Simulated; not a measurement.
**How the field gradients follow the size of the cell in SiO2**

Reference cell: a COD entry, ions relaxed with PBE at fixed cell.

```
CELL_PARAMETERS angstrom
4.77500 0.00000 0.00000
-2.38750 4.13527 0.00000
0.00000 0.00000 5.30460
ATOMIC_POSITIONS crystal
Si 0.45510 0.00000 0.83333
Si 0.00000 0.45510 0.16667
Si 0.54490 0.54490 0.50000
O 0.40309 0.29101 0.73346
O 0.29101 0.40309 0.26654
O 0.70899 0.11207 0.06679
O 0.59691 0.88793 0.59988
O 0.88793 0.59691 0.40012
O 0.11207 0.70899 0.93321
```

Atom numbers follow the list; atoms alike are taken as one site, whose name carries the number of the first.

All values are calculated (DFT, PBE, plane waves and PAW, scalar-relativistic, 420 eV cutoff, Γ-centred 7×7×6 k-points, Fermi–Dirac smearing 0.02 eV), not measured.

The cell is scaled uniformly, and the ions relax again at each size.

V_zz in 10²¹ V/m²:

| V/V₀ | Si V_zz (η) | O V_zz (η) |
| --- | --- | --- |
| 0.94 | -0.65 (0.33) | 8.27 (0.43) |
| 1.00 | -0.57 (0.59) | 8.73 (0.34) |
| 1.02 | -0.56 (0.90) | 8.89 (0.32) |
| 1.04 | 0.61 (0.85) | 9.05 (0.29) |
| 1.06 | 0.69 (0.65) | 9.21 (0.27) |

(1) One more run gives Si -0.58 (0.27), O 8.57 (0.37). At which V/V₀ was it made?

At this cell the PBE pressure is 6 GPa, so with PBE the cell would grow if it were relaxed. The cell is 7 % smaller than that of α-quartz at ambient conditions, so the entry probably stands for a crystal under pressure. On some sites the largest principal value moves to another axis along the series, and the sign of V_zz can flip with it.

## Answers

(1) V/V₀ = 0.98. O changes steadily, and interpolating it between the rows gives 0.980. Logarithmic slopes d ln|V_zz|/d ln V over the series, for the sites that change steadily: O 0.9. Point charges on a uniformly scaled lattice would give −1; atoms that shift within the cell as it changes, and charge that moves in the bonds, make the difference.

Timing: 7 timed runs behind this (inputs of 9 atoms) needed 8 to 13 s of wall time each (median 8.6 s), on 4 threads of Intel Xeon Platinum 8488C (Sapphire Rapids). Launch command: `dft run input.yaml --threads 4 --pin off --max-ram 8192MiB --backend cpu --events-out ev --progress --plain --runs-dir out`. The hosts were shared with other jobs. The program was a development build.
